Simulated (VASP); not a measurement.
# NiO2 (P-3m1) in VASP: further runs, part 2 of 3

VASP 6.6.1. Earlier steps stand in the parts before.

## 3. Band structure, TPSS, collinear spin, ferromagnetic start

Contents of INCAR:

```
SYSTEM = NiO2
  PREC = Accurate
  ENCUT = 520
  EDIFF = 1E-6
  ISMEAR = -1
  SIGMA = 0.05
  LREAL = .FALSE.
  LASPH = .TRUE.
  NELM = 100
  ALGO = Normal
  ISIF = 2
  LWAVE = .FALSE.
  LCHARG = .FALSE.
  ISPIN = 2
  MAGMOM = 1 0 0
  LORBIT = 11
  LMAXMIX = 4
  METAGGA = TPSS
  LMIXTAU = .TRUE.
```

Contents of KPOINTS:

```
Automatic mesh
0
G
  8 8 5
  0 0 0
```

Contents of POSCAR:

```
NiO2
1.0
    2.7987818650      0.0000000000      0.0000000000
   -1.3993909325      2.4238161948      0.0000000000
    0.0000000000      0.0000000000      4.6182730000
Ni O
1 2
Direct
    0.0000000000      0.0000000000      0.5000000000
    0.3333333333      0.6666666667      0.2939610000
    0.6666666667      0.3333333333      0.7060390000
```

Contents of KPOINTS_OPT:

```
path GMKGALHA,LM,KH
10
line-mode
reciprocal
 0.0000000000  0.0000000000  0.0000000000  G
 0.5000000000  0.0000000000  0.0000000000  M

 0.5000000000  0.0000000000  0.0000000000  M
 0.3333333333  0.3333333333  0.0000000000  K

 0.3333333333  0.3333333333  0.0000000000  K
 0.0000000000  0.0000000000  0.0000000000  G

 0.0000000000  0.0000000000  0.0000000000  G
 0.0000000000  0.0000000000  0.5000000000  A

 0.0000000000  0.0000000000  0.5000000000  A
 0.5000000000  0.0000000000  0.5000000000  L

 0.5000000000  0.0000000000  0.5000000000  L
 0.3333333333  0.3333333333  0.5000000000  H

 0.3333333333  0.3333333333  0.5000000000  H
 0.0000000000  0.0000000000  0.5000000000  A

 0.5000000000  0.0000000000  0.5000000000  L
 0.5000000000  0.0000000000  0.0000000000  M

 0.3333333333  0.3333333333  0.0000000000  K
 0.3333333333  0.3333333333  0.5000000000  H
```

Potentials or basis: VASP PAW PBE potentials, release 64 (Ni, O).

Started as:

```bash
$ cat potpaw_PBE.64/Ni/POTCAR potpaw_PBE.64/O/POTCAR > POTCAR
$ mpirun -np 1 vasp_std > vasp.out
```

OUTCAR:

```text
SYSTEM = NiO2
   PREC = Accurate
   ENCUT = 520
   EDIFF = 1E-6
   ISMEAR = -1
   LREAL = .FALSE.
   LASPH = .TRUE.
   NELM = 100
   ISIF = 2
   ISPIN = 2
   LORBIT = 11
   METAGGA = TPSS

 ion  position               nearest neighbor table
   1  0.000  0.000  0.500-   2 1.88   3 1.88   3 1.88   2 1.88   3 1.88   2 1.88
   2  0.333  0.667  0.294-   1 1.88   1 1.88   1 1.88
   3  0.667  0.333  0.706-   1 1.88   1 1.88   1 1.88

  LATTYP: Found a hexagonal cell.
 ALAT       =     2.7987818650
 C/A-ratio  =     1.6501010878

  Lattice vectors:

 A1 = (   2.7987818650,   0.0000000000,   0.0000000000)
 A2 = (  -1.3993909325,   2.4238161948,   0.0000000000)
 A3 = (   0.0000000000,   0.0000000000,   4.6182730000)

Analysis of symmetry for initial positions (statically):
=====================================================================
 Subroutine PRICEL returns:
 Original cell was already a primitive cell.

 Routine SETGRP: Setting up the symmetry group for a
 hexagonal supercell.

 Subroutine GETGRP returns: Found 12 space group operations
 (whereof 12 operations were pure point group operations)
 out of a pool of 24 trial point group operations.

The static configuration has the point symmetry D_3d.

Analysis of symmetry for dynamics (positions and initial velocities):
=====================================================================
 Subroutine PRICEL returns:
 Original cell was already a primitive cell.

 Routine SETGRP: Setting up the symmetry group for a
 hexagonal supercell.

 Subroutine GETGRP returns: Found 12 space group operations
 (whereof 12 operations were pure point group operations)
 out of a pool of 24 trial point group operations.

The dynamic configuration has the point symmetry D_3d.

Analysis of structural, dynamic, and magnetic symmetry:
=====================================================================
 Subroutine PRICEL returns:
 Original cell was already a primitive cell.

 Routine SETGRP: Setting up the symmetry group for a
 hexagonal supercell.

 Subroutine GETGRP returns: Found 12 space group operations
 (whereof 12 operations were pure point group operations)
 out of a pool of 24 trial point group operations.

The overall configuration has the point symmetry D_3d.

 Subroutine INISYM returns: Found 12 space group operations
 (whereof 12 operations are pure point group operations),
 and found     1 'primitive' translations

----------------------------------------------------------------------------------------

                                     Primitive cell

  volume of cell :      31.3291

  direct lattice vectors                    reciprocal lattice vectors
     2.798781865  0.000000000  0.000000000     0.357298299  0.206286269  0.000000000
    -1.399390933  2.423816195  0.000000000     0.000000000  0.412572538  0.000000000
     0.000000000  0.000000000  4.618273000     0.000000000  0.000000000  0.216531158

  length of vectors
     2.798781865  2.798781865  4.618273000     0.412572538  0.412572538  0.216531158

  position of ions in fractional coordinates (direct lattice)
     0.000000000  0.000000000  0.500000000
     0.333333333  0.666666667  0.293961000
     0.666666667  0.333333333  0.706039000

[... 76 lines left out ...]
   NELM   =    100;   NELMIN=  2; NELMDL= -5     # of ELM steps
   EDIFF  = 0.1E-05   stopping-criterion for ELM
   LREAL  =      F    real-space projection
   EDIFFG = 0.1E-04   stopping-criterion for IOM
   NSW    =      0    number of steps for IOM
   IBRION =     -1    ionic relax: 0-MD 1-quasi-New 2-CG
   NFREE  =      0    steps in history (QN), initial steepest desc. (CG)
   ISIF   =      2    stress and relaxation
   ISYM   =      2    0-nonsym 1-usesym 2-fastsym
   POTIM  = 0.5000    time-step for ionic-motion
   TEBEG  =    0.0;   TEEND  =   0.0 temperature during run
   PSTRESS=    0.0 pullay stress
   NELECT =      22.0000    total number of electrons
   NUPDOWN=      -1.0000    fix difference up-down
   EMIN   =  10.00;   EMAX   =-10.00  energy-range for DOS
   EFERMI =   0.00;   METHOD = LEGACY
   ISMEAR =    -1;   SIGMA  =   0.05  broadening in eV -4-tet -1-fermi 0-gaus
   EFERMI_NEDOS =   21; number of points for ismear=-14 and -15
   IALGO  =     38    algorithm
   IMIX   =      4    mixing-type and parameters
     AMIX     =   0.40;   BMIX     =  1.00
     AMIX_MAG =   1.60;   BMIX_MAG =  1.00
  volume/ion in A,a.u.               =      10.44        70.47
  Fermi-wavevector in a.u.,A,eV,Ry     =   1.455123  2.749783 28.808732  2.117382
  Thomas-Fermi vector in A             =   2.572194
   LORBIT       =     11    0 simple, 1 ext, 2 COOP (PROOUT), +10 PAW based schemes
   METAGGA = TPSS    functional components
   LHFCALC =     F    Hartree Fock is set to
   AEXX    =    0.0000 exact exchange contribution
   IVDW    =     0    specifies the selected vdW correction
   LEPSILON=     F    determine dielectric tensor
   LRPA    =     F    only Hartree local field effects (RPA)
 spin polarized calculation
  energy-cutoff  :      520.00
  volume of cell :       31.33
 maximum number of plane-waves:       857
 NGX is ok and might be reduce to    24
   NGX = 11   NGY = 11   NGZ = 17

 number of electron      22.0000018 magnetization      -0.0001301

 number of electron      22.0000018 magnetization       0.0000594

 Free energy of the ion-electron system (eV)
  ---------------------------------------------------
  ext. energy  EPLUGINS =         0.00000000
  ---------------------------------------------------
  free energy    TOTEN  =       -29.70894344 eV

  energy without entropy =      -29.70894257  energy(sigma->0) =      -29.70894301

 E-fermi :   3.0708     XC(G=0): -11.0237

 val. band max:        2.4801340184   @ k =   0.1250   0.0000   0.4000
 cond. band min:       3.6487309327   @ k =   0.2500   0.0000   0.4000
 fundamental gap:      1.1685969143
 Fermi energy:         3.0707558026

 spin component 1

 k-point     1 :       0.0000    0.0000    0.0000
  band No.  band energies     occupation
      1     -17.4370      1.00000
      2     -15.0720      1.00000
      3      -3.2181      1.00000
      4      -2.8084      1.00000
      5      -2.8084      1.00000
      6       0.2790      1.00000
[... 435 lines left out ...]
      5      -1.8994      1.00000
      6      -1.1943      1.00000
[... 8 lines left out ...]
     15      17.4928      0.00000
     16      17.7431      0.00000

 [... further k-points ...]

 spin component 2

 k-point     1 :       0.0000    0.0000    0.0000
  band No.  band energies     occupation
      1     -17.4369      1.00000
      2     -15.0719      1.00000
      3      -3.2181      1.00000
      4      -2.8084      1.00000
      5      -2.8084      1.00000
      6       0.2790      1.00000
[... 435 lines left out ...]
      5      -1.8993      1.00000
      6      -1.1943      1.00000
[... 8 lines left out ...]
     15      17.4924      0.00000
     16      17.7430      0.00000

 [... further k-points ...]

------------------------ aborting loop because EDIFF is reached ----------------------------------------

  FORCE on cell =-STRESS in cart. coord.  units (eV):
  Direction    XX          YY          ZZ          XY          YZ          ZX
  --------------------------------------------------------------------------------------
  -------------------------------------------------------------------------------------
  Total        0.4556027      0.4556027      0.3529796      0.0000000      0.0000000     -0.0000000
  in kB       23.2996059     23.2996059     18.0514399      0.0000000      0.0000000     -0.0000000
  external PRESSURE =      21.5502172 kB  Pullay stress =       0.0000000 kB

 VOLUME and BASIS-vectors are now :
 -----------------------------------------------------------------------------
  energy-cutoff  :      520.00
  volume of cell :       31.33
      direct lattice vectors                 reciprocal lattice vectors
     2.798781865  0.000000000  0.000000000     0.357298299  0.206286269  0.000000000
    -1.399390933  2.423816195  0.000000000     0.000000000  0.412572538  0.000000000
     0.000000000  0.000000000  4.618273000     0.000000000  0.000000000  0.216531158

 POSITION                                       TOTAL-FORCE (eV/Angst)
 -----------------------------------------------------------------------------------
      0.00000      0.00000      2.30914        -0.000000      0.000000      0.000000
     -0.00000      1.61588      1.35759        -0.000000      0.000000      0.010355
      1.39939      0.80794      3.26068         0.000000     -0.000000     -0.010355
 -----------------------------------------------------------------------------------
    total drift:                               -0.000000      0.000000      0.000000

  FREE ENERGIE OF THE ION-ELECTRON SYSTEM (eV)
  ---------------------------------------------------
  free  energy   TOTEN  =       -29.7089434403 eV

  energy  without entropy=      -29.7089425713  energy(sigma->0) =      -29.70894301

 total charge

# of ion       s       p       d       tot
------------------------------------------
    1        0.500   0.808   8.188   9.496
    2        1.577   3.323   0.000   4.899
    3        1.577   3.323   0.000   4.899
--------------------------------------------------
tot          3.653   7.454   8.188  19.295

 magnetization (x)

# of ion       s       p       d       tot
------------------------------------------
    1       -0.000  -0.000  -0.000  -0.000
    2       -0.000   0.000   0.000   0.000
    3       -0.000   0.000   0.000   0.000
--------------------------------------------------
tot         -0.000   0.000  -0.000  -0.000
```

It took 4.1 min on 1 thread of Intel Xeon Platinum 8488C (Sapphire Rapids), shared host; peak memory 0.21 GiB.

What came out:

```
Free energy                                           : -29.7089 eV
Pressure                                              : 2.2 GPa
Largest force                                         : 0.010 eV/Å
Band gap on the k mesh                                : 1.17 eV, indirect (least direct gap 1.36 eV)
Band gap along the path                               : 1.24 eV, indirect (least direct gap 1.52 eV)
Net moment                                            : 0.00 μB per cell
Valence electrons inside the program's atomic spheres : Ni 9.50; O 4.90
```

Forces in eV/Å, atoms in the order of the input:
```
Ni   0.000  0.000  0.000
O    0.000  0.000  0.010
O    0.000  0.000 -0.010
```

Caveat: the PAW data sets were made with another functional, which shifts forces and pressure a little. TPSS opens gaps a little over a GGA but as a rule still falls short of measured ones.

## 4. Band structure, TB-mBJ, collinear spin, ferromagnetic start

POSCAR is that of step 3.

Contents of INCAR.step1:

```
SYSTEM = NiO2
  PREC = Accurate
  ENCUT = 520
  EDIFF = 1E-5
  ISMEAR = -1
  SIGMA = 0.05
  LREAL = .FALSE.
  LASPH = .TRUE.
  NELM = 100
  ALGO = Normal
  ISIF = 2
  LWAVE = .TRUE.
  LCHARG = .FALSE.
  ISPIN = 2
  MAGMOM = 1 0 0
  LORBIT = 11
  LMAXMIX = 4
  GGA = PE
```

Contents of INCAR.step2:

```
SYSTEM = NiO2
  PREC = Accurate
  ENCUT = 520
  EDIFF = 1E-6
  ISMEAR = -1
  SIGMA = 0.05
  LREAL = .FALSE.
  LASPH = .TRUE.
  NELM = 100
  ALGO = Normal
  ISIF = 2
  LWAVE = .FALSE.
  LCHARG = .FALSE.
  ISPIN = 2
  MAGMOM = 1 0 0
  LORBIT = 11
  LMAXMIX = 4
  METAGGA = MBJ
  ISTART = 1
```

KPOINTS is that of step 3.

KPOINTS_OPT is that of step 3.

Started as:

```bash
$ cat potpaw_PBE.64/Ni/POTCAR potpaw_PBE.64/O/POTCAR > POTCAR
$ cp INCAR.step1 INCAR
$ mpirun -np 1 vasp_std > vasp.out
$ cp INCAR.step2 INCAR
$ mpirun -np 1 vasp_std > vasp.out
```

Wall time 2.3 min (1 thread of Intel Xeon Platinum 8488C (Sapphire Rapids), shared host); peak memory 0.21 GiB.

The run converged. Its results:

```
Band gap on the k mesh                                : 2.28 eV, indirect (least direct gap 2.39 eV)
Band gap along the path                               : 2.29 eV, indirect (least direct gap 2.55 eV)
Net moment                                            : 0.00 μB per cell
Valence electrons inside the program's atomic spheres : Ni 9.32; O 5.21
```

Levels at the corners of the path, in eV from the valence-band top:
Spin up:
```tsv
point	band 9	band 10	band 11	band 12	band 13	band 14
Γ	-0.52	-0.52	-0.15	3.23	3.23	10.88
M	-2.07	-1.45	-1.33	2.63	3.21	15.45
M	-2.07	-1.45	-1.33	2.63	3.21	15.45
K	-1.93	-1.27	-1.27	2.57	2.57	16.95
K	-1.93	-1.27	-1.27	2.57	2.57	16.95
Γ	-0.52	-0.52	-0.15	3.23	3.23	10.88
Γ	-0.52	-0.52	-0.15	3.23	3.23	10.88
A	-0.65	-0.56	-0.56	3.26	3.26	12.51
A	-0.65	-0.56	-0.56	3.26	3.26	12.51
L	-2.00	-1.49	-1.03	2.66	3.15	15.13
L	-2.00	-1.49	-1.03	2.66	3.15	15.13
H	-2.10	-1.39	-1.39	2.76	2.76	16.98
H	-2.10	-1.39	-1.39	2.76	2.76	16.98
A	-0.65	-0.56	-0.56	3.26	3.26	12.51
L	-2.00	-1.49	-1.03	2.66	3.15	15.13
M	-2.07	-1.45	-1.33	2.63	3.21	15.45
K	-1.93	-1.27	-1.27	2.57	2.57	16.95
H	-2.10	-1.39	-1.39	2.76	2.76	16.98
```
Spin down:
```csv
point,band 9,band 10,band 11,band 12,band 13,band 14
Γ,-0.52,-0.52,-0.15,3.23,3.23,10.88
M,-2.07,-1.45,-1.33,2.63,3.21,15.45
M,-2.07,-1.45,-1.33,2.63,3.21,15.45
K,-1.93,-1.27,-1.27,2.57,2.57,16.95
K,-1.93,-1.27,-1.27,2.57,2.57,16.95
Γ,-0.52,-0.52,-0.15,3.23,3.23,10.88
Γ,-0.52,-0.52,-0.15,3.23,3.23,10.88
A,-0.65,-0.55,-0.55,3.26,3.26,12.51
A,-0.65,-0.55,-0.55,3.26,3.26,12.51
L,-2.00,-1.49,-1.03,2.66,3.15,15.13
L,-2.00,-1.49,-1.03,2.66,3.15,15.13
H,-2.10,-1.39,-1.39,2.76,2.76,16.98
H,-2.10,-1.39,-1.39,2.76,2.76,16.98
A,-0.65,-0.55,-0.55,3.26,3.26,12.51
L,-2.00,-1.49,-1.03,2.66,3.15,15.13
M,-2.07,-1.45,-1.33,2.63,3.21,15.45
K,-1.93,-1.27,-1.27,2.57,2.57,16.95
H,-2.10,-1.39,-1.39,2.76,2.76,16.98
```

Caveat: the PAW data sets were made with another functional, which shifts forces and pressure a little.

(Part 2 of 3 ends here.)
